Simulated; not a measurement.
The system is ZrO2.

```
Zr O
1.0
     5.26000    0.00000    0.00000
     0.00000    5.06800    0.00000
     0.00000    0.00000    5.07700
Zr O
4 8
Cartesian
  2.7878 3.7148 1.2692
  2.4722 1.3532 3.8077
  0.1578 1.3532 1.2692
  5.1022 3.7148 3.8077
  3.8345 2.3465 2.5385
  1.4255 2.7215 0.0000
  1.2045 2.7215 2.5385
  4.0555 2.3465 0.0000
  4.5289 4.7234 2.0003
  0.7311 0.3446 4.5388
  1.8989 0.3446 2.0003
  3.3611 4.7234 4.5388
```

Measurements of this composition are mostly on another form, of space group No. 14.

Base run:

| Property | Result |
| --- | --- |
| Program | unnamed code |
| Functional | PBE |
| Potentials or basis | built-in PAW |
| Cutoff | 420 eV (not typed: the program's choice for these potentials) |
| k mesh | 5 × 5 × 5 |
| Occupations | fermi-dirac, width 0.05 eV |
| Spin | no spin polarisation |

Its results: band gap on the k mesh 3.89 eV, indirect (least direct gap 4.08 eV); pressure 6.2 GPa; largest force 0.236 eV/Å.

Question: The run is repeated on the same cell with these changes: potentials or basis from built-in PAW to PseudoDojo standard (PBE files); cutoff from 420 eV (not typed: the program's choice for these potentials) to 1143 eV. What comes out?

Answer: Band gap on the k mesh 3.89 eV, indirect (least direct gap 4.08 eV); pressure 5.8 GPa; largest force 0.239 eV/Å.

Run times: of two timed runs behind this (PBE band structure; inputs of 12 atoms), the shorter needed 80 s of wall time and the longer 88 s, on 4 threads of Arm Neoverse N1 or Intel Xeon Platinum 8259CL (Skylake/Cascade Lake). Launch command: `dft run input.yaml --threads 4 --pin off --max-ram 11264MiB --backend cpu --events-out ev --progress --plain --runs-dir out`. The hosts were shared, and the program was a development build.
